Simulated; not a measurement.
Co:

```
CELL_PARAMETERS angstrom
2.47200 0.00000 0.00000
-1.23600 2.14081 0.00000
0.00000 0.00000 4.02114
ATOMIC_POSITIONS crystal
Co 0.66667 0.33333 0.75000
Co 0.33333 0.66667 0.25000
```

```yaml
Program: an electronic-structure code
Task: relaxation of cell and atoms
Functional: HF
Potentials_or_basis: built-in PAW
Cutoff: "420 eV (not typed: the program's choice for these potentials)"
k_mesh: 6 × 6 × 4
Occupations: fermi-dirac, width 0.05 eV
Spin: collinear spin, ferromagnetic start
Starting_moments: "[2.0, 2.0] μB"
```

At the start: volume 10.64 Å³/atom.

**Question.** How do energy, volume and symmetry change on relaxing?

**Answer.** It ends after 18 steps and the volume is 15.01 Å³/atom (+41.1 %); space group P6_3/mmc (No. 194, to 0.05 Å); moment 4.64 μB per cell.

Step by step:
| step | energy change (eV) | largest force (eV/Å) | volume (Å³) |
| --- | --- | --- | --- |
| 1 | 0.0000 | 0.0000 | 21.28 |
| 2 | -0.6748 | 0.0000 | 23.11 |
| 3 | -1.4119 | 0.0000 | 25.23 |
| 4 | -1.6409 | 0.0000 | 27.18 |
| 5 | -1.6671 | 0.0000 | 28.72 |
| 6 | -1.6697 | 0.0000 | 28.60 |
| 7 | -1.6690 | 0.0000 | 28.65 |
| 8 | -1.6691 | 0.0000 | 28.64 |
| 9 | -1.8402 | 0.0000 | 28.64 |
| 10 | -1.8597 | 0.0000 | 29.05 |
| 11 | -1.8618 | 0.0000 | 29.91 |
| 12 | -1.8563 | 0.0000 | 30.25 |
| 13 | -1.8568 | 0.0000 | 30.22 |
| 14 | -1.8868 | 0.0000 | 30.22 |
| 15 | -1.8917 | 0.0000 | 30.00 |
| 16 | -1.8865 | 0.0000 | 30.00 |
| 17 | -1.8862 | 0.0000 | 30.02 |
| 18 | -1.8865 | 0.0000 | 30.02 |

Final structure:
```
Co
1.0
     2.65048    0.00000    0.00000
    -1.32524    2.29539    0.00000
     0.00000    0.00000    4.93431
Co
2
Direct
  0.66667 0.33333 0.75000
  0.33333 0.66667 0.25000
```

Caveat: the k mesh is coarse (spacing up to 0.49 Å⁻¹), so the values aren't converged, least of all with exact exchange; the magnetic or orbital state may not be the lowest; the volume moved by over 15 %; the plane-wave basis is chosen anew once the cell has moved, so the energies of steps on either side of that aren't comparable; the pressure holds a Pulay correction of +3.2 GPa for the finite cutoff; the PAW data sets come from PBE, with cores solved anew for the run's functional, which leaves a small shift of forces and pressure.

Cost: the HF cell relaxation behind this (2 atoms in its input) took 16 min of wall time on 2 threads of Intel Xeon at 2.7 GHz, with a peak memory of 0.88 GiB. Launch command: `dft run input.yaml --threads 2 --pin off --max-ram 5632MiB --backend cpu --events-out ev --progress --plain --runs-dir out`. The host was shared with other jobs. The program was a development build.
